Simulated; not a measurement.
The system is LaGe3Rh.

```xyz
5
Lattice="-2.2161 2.2161 5.0507 2.2161 -2.2161 5.0507 2.2161 2.2161 -5.0507" Properties=species:S:1:pos:R:3 pbc="T T T"
La    0.0000    0.0000    5.8455
Rh    0.0000    0.0000    2.4130
Ge    0.0000    0.0000    0.0038
Ge    0.0000    2.2161    3.4539
Ge    2.2161    0.0000    3.4539
```

The cell is a database's computed one.

| Item | Value |
| --- | --- |
| Program | unnamed code |
| Task | relaxation of cell and atoms |
| Functional | PBEsol |
| Dispersion | D3(BJ) |
| Potentials or basis | built-in PAW |
| Cutoff | 420 eV (not typed: the program's choice for these potentials) |
| k mesh | 9 × 9 × 9 |
| Occupations | fermi-dirac, width 0.05 eV |
| Spin | no spin polarisation |

At the start: volume 19.84 Å³/atom.

Question: Where does the relaxation end?

Answer: It ends after 6 steps and the volume is 18.73 Å³/atom (-5.6 %); space group I4mm (No. 107, to 0.05 Å).

Step by step:
| step | energy change (eV) | largest force (eV/Å) | volume (Å³) |
| --- | --- | --- | --- |
| 1 | 0.0000 | 0.0843 | 99.22 |
| 2 | -0.0853 | 0.0857 | 91.14 |
| 3 | -0.1118 | 0.0388 | 93.92 |
| 4 | -0.1123 | 0.0144 | 93.68 |
| 5 | -0.1123 | 0.0011 | 93.65 |
| 6 | -0.1110 | 0.0008 | 93.65 |

Final structure:
```
La Rh Ge
1.0
    -2.17384    2.17384    4.95435
     2.17384   -2.17384    4.95435
     2.17384    2.17384   -4.95435
La Rh Ge
1 1 3
Direct
  0.58090 0.58090 0.00000
  0.23743 0.23743 0.00000
  0.99866 0.99866 0.00000
  0.84240 0.34240 0.50000
  0.34240 0.84240 0.50000
```

Caveat: the plane-wave basis is chosen anew once the cell has moved, so the energies of steps on either side of that aren't comparable; pairwise dispersion overbinds metals, which lowers pressure and volume; the PAW data sets come from PBE, with cores solved anew for the run's functional, which leaves a small shift of forces and pressure.

Timing: the PBEsol+D3(BJ) cell relaxation behind this (5 atoms in its input) needed 65 s (wall time) on 2 threads of Intel Xeon Platinum 8488C (Sapphire Rapids), with a peak memory of 0.67 GiB. Launch command: `dft run input.yaml --threads 2 --pin off --max-ram 5632MiB --backend cpu --events-out ev --progress --plain --runs-dir out`. The host was shared with other jobs. The program was a development build.
